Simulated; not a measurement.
A crystal relaxed with r2SCAN in a PAW code has space group I4/mmm (No. 139) and a = 7.807 Å, c = 11.486 Å.

```
atom  site       x       y       z
  Xx    4d  0.5000  0.0000  0.2500
  Au    2a  0.0000  0.0000  0.0000
  Au    2b  0.5000  0.5000  0.0000
  Br    4e  0.0000  0.0000  0.2874
  Br    8h  0.7745  0.2255  0.0000
```

With r2SCAN the valence top lies at S₀–Γ (0.42 of the way from S₀) and the conduction bottom at S₀–Γ (0.32 of the way from S₀), 0.69 eV higher; the smallest vertical gap, at S₀–Γ (0.40 of the way from S₀), is 0.73 eV. The HSE06 gap is indirect, 1.06 eV (S₀–Γ (0.42 of the way from S₀) to S₀–Γ (0.32 of the way from S₀)), below the direct gap of 1.10 eV at S₀–Γ (0.40 of the way from S₀). PBE0 gives an indirect gap of 1.63 eV, from S₀–Γ (0.42 of the way from S₀) to S₀–Γ (0.32 of the way from S₀); the least direct gap is 1.67 eV at S₀–Γ (0.40 of the way from S₀). Meshes: r2SCAN 6×6×6, HSE06 4×4×4, PBE0 4×4×4.

**Question.** Which element is Xx?
A. Cs
B. H
C. K
D. Li

**Answer.** A. Xx is Cs: CsAuBr3 (I4/mmm) from a database of computed structures. Cs is surrounded by 12 Br at 3.93–3.99 Å; Au is surrounded by 4 Br at 2.49 Å; Au is surrounded by 2 Br at 2.44 Å; Br is surrounded by 1 Au at 2.44 Å and 4 Cs at 3.93 Å; Br is surrounded by 1 Au at 2.49 Å and 4 Cs at 3.99 Å.

(Simulation; spin polarisation is off.)

Spin-orbit coupling is left out, which matters wherever the heavy atoms make up the band edges.

Where an edge lies off the special points, it is a point of the mesh or the k point where a search put PBE's edge or least direct gap, reused for the other functionals, whose own edges may lie a little apart.

Cost: 7 timed runs behind this (inputs of 10 atoms) took 14 s to 8 min of wall time each (median 25 s), on 4 threads of Intel Xeon Platinum 8488C (Sapphire Rapids). Of these: PBE relaxation, 20 s; PBE band structure, 21 s; r2SCAN single point, 25 s; r2SCAN relaxation, 48 s; PBE0 single point, 7.3 min; HSE06 single point, 8 min. The times give a sense of scale, and aren't a controlled comparison. The hosts were shared, and the program was a development build.
